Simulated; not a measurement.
Set up this calculation, as the native input.

| Property | Result |
| --- | --- |
| Task | electron localisation function |
| Functional | revPBE |
| Potentials or basis | PseudoDojo standard (PBEsol files) |
| Cutoff | 1143 eV |
| Density cutoff | 4572 eV |
| k mesh | 7 × 7 × 6 |
| Occupations | fermi-dirac, width 0.025 eV |
| Spin | no spin polarisation |

Crystal: TiPbO3.

```
Pb Ti O
1.0
     3.87955    0.00000    0.00000
     0.00000    3.87955    0.00000
     0.00000    0.00000    4.28589
Pb Ti O
1 1 3
Cartesian
  0.0000 0.0000 0.5297
  1.9398 1.9398 2.4966
  1.9398 1.9398 4.2678
  1.9398 0.0000 2.1179
  0.0000 1.9398 2.1179
```

The cell is a database's computed one.

One way to write it, as run:

input.yaml

```yaml
crystal:
  lattice:
    - [3.8795519, 0.0, 0.0]
    - [0.0, 3.8795519, 0.0]
    - [0.0, 0.0, 4.28588762]
  atoms:
    - { symbol: Pb, position: [0.0, 0.0, 0.12358795] }
    - { symbol: Ti, position: [0.5, 0.5, 0.58251444] }
    - { symbol: O, position: [0.5, 0.5, 0.99578232] }
    - { symbol: O, position: [0.5, 0.0, 0.49415765] }
    - { symbol: O, position: [0.0, 0.5, 0.49415765] }
hamiltonian:
  xc: revpbe
  pseudopotentials: { kind: nc, accuracy: standard, xc_functional: pbesol }
kpoints:
  mp_grid: { grid: [7, 7, 6] }
scf:
  occupations: { method: fermi_dirac, width: 0.025 }
  initial_density: { chi_scale: 0.3 }
output:
  forces: true
  stress: true
  eigenvalues: true
  write_density: true
  write_potential: true
  elf: true
  volumetric_format: npy
```

Potentials or basis: PseudoDojo standard (PBEsol files).

The run is started by

```bash
$ dft run input.yaml --threads 2 --pin off --max-ram 5120MiB --backend cpu --events-out ev --progress --plain --runs-dir out
```

It gave:

```
Pressure               : 5.6 GPa
Largest force          : 0.214 eV/Å
Band gap on the k mesh : 1.94 eV, indirect (least direct gap 2.42 eV)
```

Caveat: the potentials were made for another functional, which shifts forces and pressure; odd divisions of the mesh miss points on the zone boundary, where band edges often lie, so the gap on the mesh can be too wide; spin-orbit coupling is left out, which as a rule narrows the gap of such compounds by several tenths of an eV.

Run time: 26 s on 2 threads of Arm Neoverse V1, with other jobs on the host, peak memory 0.5 GiB.
